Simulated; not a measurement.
**TeRh: pressure against volume, fitted**

```xyz
4
Lattice="3.9900 0.0000 0.0000 -1.9950 3.4554 0.0000 0.0000 0.0000 5.6600" Properties=species:S:1:pos:R:3 pbc="T T T"
Te    0.0000    2.3036    1.4150
Te    1.9950    1.1518    4.2450
Rh    0.0000    0.0000    0.0000
Rh    0.0000    0.0000    2.8300
```

Atoms are numbered in the order listed.

The cell is COD entry 9008916, as deposited and not checked against the literature; nothing was relaxed.

Spin–orbit coupling is left out, though it moves levels of the heavy atoms by tenths of an eV or more.

The calculation used an electronic-structure code, DFT, PBEsol, all-electron LAPW, scalar-relativistic.

The runs use a Γ-centred 10×10×6 k mesh, Fermi–Dirac smearing of 0.05 eV, basis error target 1 meV/atom, no spin polarisation.

The cell is scaled evenly. Fractional coordinates are held (clamped ions).

```csv
V (Å³/atom),P (GPa)
18.338,10.22
19.119,2.86
19.314,1.28
19.509,-0.21
19.704,-1.61
19.899,-2.92
20.289,-5.33
20.679,-7.45
```

Question: Fit a third-order Birch–Murnaghan curve to the pressures.

Answer: P = (3B0/2)(y^(7/2) − y^(5/2))[1 + (3/4)(B0′ − 4)(y − 1)] with y = (V0/V)^(2/3) fits within 0.01 GPa for V0 = 19.481 Å³/atom, B0 = 145.1 GPa and B0′ = 5.05.

Question: Predict the pressure at the withheld volume, 18.729 Å³/atom.

Answer: There y = 1.0266, so the fit gives 6.31 GPa; the run gave 6.32 GPa.

Cost: 9 timed runs behind this (inputs of 4 atoms) needed 23 s to 1.7 min of wall time each (median 34 s), on one thread of AMD EPYC 9R45 (Zen 5) or Arm Neoverse V1. Launch command: `dft run input.yaml --threads 1 --pin off --max-ram 4096MiB --backend cpu --events-out ev --progress --plain --runs-dir out`. The hosts were shared with other jobs. The program was a development build.
